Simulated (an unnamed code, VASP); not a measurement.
# One calculation of TaN, two programs

The input INCAR:

```
SYSTEM = TaN
  PREC = Accurate
  ENCUT = 600
  EDIFF = 1E-6
  ISMEAR = -1
  SIGMA = 0.05
  LREAL = .False.
  LASPH = .True.
  NELM = 80
  ALGO = Normal
  ISIF = 3
  LWAVE = .False.
  LCHARG = .False.
  GGA = PE
  IBRION = 2
  NSW = 60
  EDIFFG = -0.01
```

File KPOINTS:

```
Automatic mesh
0
Gamma
  10 10 9
  0 0 0
```

The input POSCAR:

```
TaN
1.0
    2.9380011100      0.0000000000      0.0000000000
   -1.4690005500      2.5443836000      0.0000000000
    0.0000000000      0.0000000000      2.8830022100
Ta N
1 1
Direct
    0.3333333333      0.6666666667      0.5000000000
    0.0000000000      0.0000000000      0.0000000000
```

File input.yaml:

```yaml
crystal:
  lattice:
    - [2.93800111, 0.0, 0.0]
    - [-1.46900055, 2.5443836, 0.0]
    - [0.0, 0.0, 2.88300221]
  atoms:
    - { symbol: Ta, position: [0.3333333333, 0.6666666667, 0.5] }
    - { symbol: "N", position: [0.0, 0.0, 0.0] }
hamiltonian:
  xc: pbe
  pseudopotentials: { kind: paw }
kpoints:
  mp_grid: { grid: [10, 10, 9] }
scf:
  occupations: { method: fermi_dirac, width: 0.05 }
output:
  forces: true
  stress: true
  eigenvalues: true
relax:
  f_tol: 0.01
  max_steps: 40
  cell: { stress_tol: 0.05 }
```

Alike in both runs: task relaxation of cell and atoms; functional PBE; k mesh 10 × 10 × 9; occupations fermi-dirac, width 0.05 eV; no spin polarisation.

|  | VASP | unnamed code |
| --- | --- | --- |
| version | VASP 6.6.1 | unnamed code |
| potentials or method | VASP PAW PBE potentials, release 64 (Ta_pv, N) | unnamed-code PAW |
| plane-wave cutoff (eV) | 600 | 420 |
| valence electrons in the cell | 16 | 18 |

|  | VASP | unnamed code | unnamed code less VASP |
| --- | --- | --- | --- |
| gap on the k mesh at the Fermi level, each at its own relaxed structure (eV) | none | none | - |
| relaxed volume (Å³/atom) | 10.94 | 10.92 | -0.020 |
| relaxed cell length with the largest relative difference (Å) | 2.900 | 2.897 | -0.0024 |
| energy change over the relaxation (meV/atom) | -3 | -2 | +0.6 |

A gap of «none» marks a metal or a gap that the smearing closes. The two sets of potentials don't hold the same shells in valence.

Caveats: the plane-wave basis is chosen anew once the cell has moved, so the energies of steps on either side of that aren't comparable (unnamed code); the pressure holds a Pulay correction of +0.5 GPa for the finite cutoff (unnamed code). The runs have no spin-orbit coupling, so splittings on Ta are missing. PBE usually gives volumes a little too large and moduli too small. Zero-point motion and thermal expansion aren't in these numbers.

Run times:

- unnamed code: 11 s of wall time on 2 threads of an Intel Xeon Platinum 8259CL (Skylake/Cascade Lake), started by `dft run input.yaml --threads 2 --pin off --max-ram 5632MiB --backend cpu --events-out ev --progress --plain --runs-dir out`.

Each time is that of a single run on a host shared with other jobs, which can slow it. The unnamed code's time covers its whole relaxation, of 7 steps. The unnamed code was a development build. These times show the scale of the cost.
